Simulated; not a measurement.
A run on Ta2Si that went wrong

Intended: Ta2Si, PBEsol, plane waves and PAW. The input:

```yaml
crystal:
  lattice:
    - [-3.0877629443, 3.0877629443, 2.5236412193]
    - [3.0877629443, -3.0877629443, 2.5236412193]
    - [3.0877629443, 3.0877629443, -2.5236412193]
  atoms:
    - { symbol: Ta, position: [0.66359321, 0.83640679, 0.5] }
    - { symbol: Ta, position: [0.83640679, 0.33640679, 0.17281358] }
    - { symbol: Ta, position: [0.33640679, 0.16359321, 0.5] }
    - { symbol: Ta, position: [0.16359321, 0.66359321, 0.82718642] }
    - { symbol: Si, position: [0.25, 0.25, 0.0] }
    - { symbol: Si, position: [0.75, 0.75, 0.0] }
basis:
  ecutwfc: 420
kpoints:
  mp_grid: { grid: [10, 10, 10] }
hamiltonian:
  xc: pbesol
scf:
  occupations: { method: fixed }
output:
  forces: true
  stress: true
  eigenvalues: true
```

Command:

```bash
dft run input.yaml --threads 1 --pin off --max-ram 2560MiB --backend cpu --events-out ev --progress --plain --runs-dir out
```

The program printed (HF is the Harris–Foulkes energy, dr2 the density residual in eV):

```text
Pseudopotential: Ta, paw, valence charge 13, recommended cutoff 420 eV (normal)
Pseudopotential: Si, paw, valence charge 4, recommended cutoff 420 eV (normal)
Crystal: 6 atoms, lattice volume = 96.244 Å³
Basis set: ecut = 420 eV, 1945 PW (Γ), exchange–correlation on 72×72×72 points (8 copies of the dense FFT grid, shifted against one another)
Bands: 36, of which v1, the nominal top of the filled ones, is band 30 counted from 1 (29 counted from 0)
Symmetry: 16 space group operations
Space group: I4/mcm (ITA 140), of the structure as read, at distance tolerance 4.6e-5 Å
k-points: 102 of 1000
PAW frozen core: Ta, regenerated for the run's functional, and the local potential with it (the file was generated under x = pbe(κ = 0.804, μ = 0.2195), c = pbe(β = 0.0667))
PAW frozen core: Si, regenerated for the run's functional, and the local potential with it (the file was generated under x = pbe(κ = 0.804, μ = 0.2195), c = pbe(β = 0.0667))
Initial density: superposition of atomic densities, corrected by the library's trained network
SCF iter   1: HF=-40472.556140 eV  Δρ=3.89e-3  dr2=1.23e-2
SCF iter   2: HF=-40472.553991 eV  Δρ=2.19e-3  dr2=3.51e-3
SCF iter   3: HF=-40472.553314 eV  Δρ=2.96e-4  dr2=9.41e-5
SCF iter   4: HF=-40472.553302 eV  Δρ=7.58e-5  dr2=5.00e-6
SCF iter   5: F=-40472.553301 eV  HF=-40472.553301 eV  Δρ=7.83e-6  dr2=4.06e-8
SCF iter   6: F=-40472.553301 eV  HF=-40472.553301 eV  Δρ=1.65e-6  dr2=3.41e-9
SCF 1 converged in 6 iterations: F = -40472.553301 eV  dr2 = 3.41e-9
SCF converged after 6 iterations
Free energy (F): -40472.553301 eV
E sigma→0 (E₀):  -40472.553301 eV
Fermi energy:    17.803631 eV
--- Forces (eV/Å), atoms counted from 1 ---
  atom   1  Ta     0.00487777    -0.00487777    -0.00000000
  atom   2  Ta     0.00487777     0.00487777     0.00000000
  atom   3  Ta    -0.00487777     0.00487777    -0.00000000
  atom   4  Ta    -0.00487777    -0.00487777     0.00000000
  atom   5  Si     0.00000000     0.00000000     0.00000000
  atom   6  Si    -0.00000000     0.00000000     0.00000000
--- Stress (GPa, compression-positive) ---
       -4.117367       0.000000      -0.000000
        0.000000      -4.117367      -0.000000
        0.000000       0.000000      -1.238658
  P = ⅓ Tr σ = -3.1578 GPa (-31.578 kbar)
```

Task: The run finished without an error. What is wrong all the same?

Result: The fault is fixed occupations on a metal. Bands cross the Fermi level, so no fixed count of filled bands holds at every k-point. The cure is a smearing.

The change to the input:

```diff
 scf:
-  occupations: { method: fixed }
+  occupations: { method: gaussian, width: 0.1 }
```

With the mended input the run converges and gives a largest force of 0.060 eV/Å, no gap. The faulty run's energy lay 8.74 meV per atom higher. The faulty run also carried warnings: band overlap at count; metallic iterate.

The mended run took 40 s on 1 thread of Intel(R) Xeon(R) Processor @ 2.50GHz (Skylake/Cascade Lake) (shared host), peak memory 0.54 GiB.